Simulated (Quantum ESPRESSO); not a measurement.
TaRu:

```xyz
2
Lattice="3.0530 0.0000 0.0000 0.0000 3.0530 0.0000 0.0000 0.0000 3.3890" Properties=species:S:1:pos:R:3 pbc="T T T"
Ta    1.5265    1.5265    1.6945
Ru    0.0000    0.0000    0.0000
```

```yaml
Program: Quantum ESPRESSO 7.5
Task: relaxation of cell and atoms
Functional: PBEsol
Dispersion: D4
Potentials_or_basis: GBRV 1.5 PBEsol
Cutoff: 762 eV
Density_cutoff: 6095 eV
k_mesh: 9 × 9 × 8
Occupations: fermi-dirac, width 0.05 eV
Spin: no spin polarisation
```

At the start: pressure -7.6 GPa; volume 15.79 Å³/atom.

Problem. How do energy, volume and symmetry change on relaxing?

Solution. Over 6 steps the energy falls by 11.0 meV/atom and the volume is 15.35 Å³/atom (-2.8 %); space group P4/mmm (No. 123, to 0.05 Å).

Step by step:
| step | energy change (eV) | largest force (eV/Å) | pressure (GPa) | volume (Å³) |
| --- | --- | --- | --- | --- |
| 1 | 0.0000 | 0.0000 | -7.63 | 31.59 |
| 2 | -0.0176 | 0.0000 | -3.50 | 31.08 |
| 3 | -0.0219 | 0.0000 | 0.14 | 30.67 |
| 4 | -0.0219 | 0.0000 | 0.02 | 30.68 |
| 5 | -0.0220 | 0.0000 | -0.14 | 30.70 |
| 6 | -0.0220 | 0.0000 | -0.11 | 30.70 |

Final structure:
```
CELL_PARAMETERS angstrom
3.01978 0.00000 0.00000
0.00000 3.01978 0.00000
0.00000 0.00000 3.36660
ATOMIC_POSITIONS crystal
Ta 0.50000 0.50000 0.50000
Ru 0.00000 0.00000 0.00000
```

Caveat: pairwise dispersion overbinds metals, which lowers pressure and volume.

Timing: the PBEsol+D4 cell relaxation behind this (2 atoms in its input) took 2.7 min on 2 MPI ranks of Arm Neoverse V1. The host was shared with other jobs.
